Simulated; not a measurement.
## A sublattice moved along a line in NbH₂

Method: DFT PBEsol, scalar-relativistic, plane waves, PAW. Settings: plane waves to 420 eV, k-mesh 18×18×18 (Γ-centred), Gaussian smearing 0.15 eV. No spin polarisation. Energies are free energies at this smearing, counted from the undisturbed cell; pressure is positive in compression.

The undisturbed cell (as given, not relaxed at this level; it stands at -5.3 GPa, and it needn't be the usual structure):

```yaml
crystal:
  lattice:
    - [0.00000, 2.28150, 2.28150]
    - [2.28150, 0.00000, 2.28150]
    - [2.28150, 2.28150, 0.00000]
  atoms:
    - { symbol: Nb, position: [0.00000, 0.00000, 0.00000] }
    - { symbol: H, position: [0.25000, 0.25000, 0.25000] }
    - { symbol: H, position: [0.75000, 0.75000, 0.75000] }
```

Every H atom is moved by x along the Cartesian unit vector (-0.577, -0.577, -0.577); the cell and all other atoms stay fixed. The cell is metallic on the mesh throughout.

| x (Å) | ΔE (meV/cell) | force along x on the moved atoms (eV/Å) | pressure (GPa) |
| --- | --- | --- | --- |
| -0.2000 | 181.0 | 1.98 | -2.5 |
| -0.1000 | 42.0 | 0.86 | -4.6 |
| 0.0000 | 0.0 | 0.00 | -5.3 |
| 0.0500 | 10.3 | -0.41 | -5.2 |
| 0.0750 | 23.4 | ? | ? |
| 0.1250 | ? | ? | -4.2 |
| 0.1500 | 97.6 | -1.37 | -3.8 |
| 0.1750 | 135.6 | -1.66 | -3.2 |

By symmetry 0.2000 repeats -0.2000, -0.1500 repeats 0.1500, 0.1000 repeats -0.1000, -0.0500 repeats 0.0500 in energy; the slope of the energy along the path changes sign there.

(1) Give the withheld values.

Results:

(1) force along x on the moved atoms (eV/Å) at x (Å) = 0.0750: -0.63; pressure (GPa) at x (Å) = 0.0750: -4.9; ΔE (meV/cell) at x (Å) = 0.1250: 66.6; force along x on the moved atoms (eV/Å) at x (Å) = 0.1250: -1.11.

Run times: 7 of the runs behind this (PBEsol single point; inputs of 3 atoms) took 3.2 to 23 s of wall time each (median 22 s), on one thread of Arm Neoverse V2 (where recorded). Some hosts were shared, and the program was a development build.
